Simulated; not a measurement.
## MgTi3Nb2Pb6O18, one structure, two calculations

Cell: a Materials Project structure (computed, not necessarily an observed phase), taken as it stands.

Space group P-3m1 (No. 164); a = 5.6883, c = 13.9645 Å, γ = 120.00°.

```
site  Wyckoff  site symmetry       x       y       z
  Mg       1b           -3m.  0.0000  0.0000  0.5000
 Ti2       2d            3m.  0.6667  0.3333  0.8371
 Ti3       1a           -3m.  0.0000  0.0000  0.0000
  Nb       2d            3m.  0.6667  0.3333  0.3362
 Pb7       2c            3m.  0.0000  0.0000  0.7525
 Pb8       2d            3m.  0.3333  0.6667  0.9195
Pb11       2d            3m.  0.3333  0.6667  0.4158
 O13       6i            .m.  0.8337  0.6674  0.9184
 O19       6i            .m.  0.4971  0.9942  0.2450
 O22       6i            .m.  0.8313  0.6626  0.4124
```

One atom of each set is listed.

First run. All values are calculated (DFT, PBE, plane waves and PAW, scalar-relativistic, 420 eV cutoff, Γ-centred 5×5×2 k-points, Fermi–Dirac smearing 0.02 eV), not measured.

```
site  V_zz (10²¹ V/m²)     η
  Mg             -0.27  0.00
 Ti2              0.27  0.00
 Ti3              0.48  0.00
  Nb             0.014  0.00
 Pb7             -0.55  0.00
 Pb8             -1.50  0.00
Pb11              2.61  0.00
 O13              0.79  0.47
 O19              0.57  0.15
 O22             -1.94  0.13
```

Second run. The same atoms and settings, except that the functional is r2SCAN and the cutoff is 500 eV.

Problem. What does the second run give?

Solution. 

```json
{"site": "Mg", "V_zz": "-0.27", "η": "0.00", "change of V_zz": "0.00"}
{"site": "Ti2", "V_zz": "0.27", "η": "0.00", "change of V_zz": "0.00"}
{"site": "Ti3", "V_zz": "0.47", "η": "0.00", "change of V_zz": "-0.01"}
{"site": "Nb", "V_zz": "-0.035", "η": "0.00", "change of V_zz": "-0.05"}
{"site": "Pb7", "V_zz": "-0.60", "η": "0.00", "change of V_zz": "-0.05"}
{"site": "Pb8", "V_zz": "-1.44", "η": "0.00", "change of V_zz": "+0.06"}
{"site": "Pb11", "V_zz": "2.55", "η": "0.00", "change of V_zz": "-0.06"}
{"site": "O13", "V_zz": "1.14", "η": "0.34", "change of V_zz": "+0.35"}
{"site": "O19", "V_zz": "0.85", "η": "0.06", "change of V_zz": "+0.28"}
{"site": "O22", "V_zz": "-1.75", "η": "0.13", "change of V_zz": "+0.19"}
```

The largest change of V_zz is on O13, from 0.79 to 1.14. In per cent, |V_zz| changes by -4 to +10 on Pb, -10 to +49 on O (all sites that start above 0.5).

Spin–orbit coupling is left out, which by the program's warning shifts gradients at and beside heavy atoms such as Pb by some per cent, and by up to a factor of two.
For the first run: The largest force is 0.5 eV/Å, so the atoms aren't at the calculated equilibrium and relaxing them would move these values.
For the second run: At this cell the r2SCAN pressure is -6 GPa, so with r2SCAN the cell would shrink if it were relaxed. The entry's cell may itself be off. The largest force is 0.7 eV/Å, so the atoms aren't at the calculated equilibrium and relaxing them would move these values.

Cost: of two timed runs behind this (inputs of 30 atoms), the shorter took 93 s of wall time and the longer 2.8 min, on one thread of Intel Xeon Platinum 8259CL (Skylake/Cascade Lake). Launch command: `dft run input.yaml --threads 1 --pin off --max-ram 2560MiB --backend cpu --events-out ev --progress --plain --runs-dir out`. The hosts were shared, so the times are rough. The program was a development build.
